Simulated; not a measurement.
A crystal relaxed with r2SCAN+rVV10 in a PAW code has space group Fm-3m (No. 225) and a = 5.686 Å.

| atom | site | x | y | z |
| --- | --- | --- | --- | --- |
| Bi | 4a | 0.0000 | 0.0000 | 0.0000 |
| Xx | 4b | 0.5000 | 0.0000 | 0.0000 |
| Xx | 8c | 0.2500 | 0.7500 | 0.7500 |

r2SCAN gives an indirect gap of 4.89 eV, from W to Γ–X (0.60 of the way from Γ); the least direct gap is 5.02 eV at Γ–X (0.60 of the way from Γ). The HSE06 gap is indirect, 5.99 eV (W to Γ–X (0.60 of the way from Γ)), below the direct gap of 6.03 eV at Γ–X (0.60 of the way from Γ). The PBE gap is indirect, 4.25 eV (W to Γ–X (0.60 of the way from Γ)), below the direct gap of 4.40 eV at Γ–X (0.60 of the way from Γ). Meshes: r2SCAN 8×8×8, HSE06 6×6×6, PBE 8×8×8. r2SCAN's ε∞ is 4.3 in all directions.

Question: Which element is Xx?
A. I
B. F
C. H
D. Br

Answer: B. Xx is F: a 4-atom cell of BiF3 from a published structure. Bi has 14 F at 2.46–2.84 Å; F has 8 F at 2.46 Å and 6 Bi at 2.84 Å; F has 4 Bi at 2.46 Å and 4 F at 2.46 Å.

Computed at 0 K without zero-point motion; spin polarisation is off.

Spin-orbit coupling is left out; in compounds of Pb, Bi, Tl or Hg it can lower a gap by up to about 1 eV, split its edges or invert the bands.

Where an edge lies off the special points, it is a point of the mesh or the k point where a search put PBE's edge or least direct gap, reused for the other functionals, whose own edges may lie a little apart; PBE's own value is read along its path and can be a few hundredths of an eV high.

The meshes of the hybrids are coarse, so their gaps aren't converged to the digits shown.

Timing: 8 timed runs behind this (inputs of 4 atoms) needed 1.6 to 97 s of wall time each (median 15 s), on 2 threads (processor not recorded). For example: PBE band structure, 1.9 s; r2SCAN single point, 3.5 s; r2SCAN+rVV10 relaxation, 23 s; HSE06 single point, 97 s. Launch command: `dft run input.yaml --threads 2 --pin off --max-ram 2211MiB --backend cpu --events-out ev --progress --plain --runs-dir out`. This isn't a like-for-like benchmark. The program was a development build.
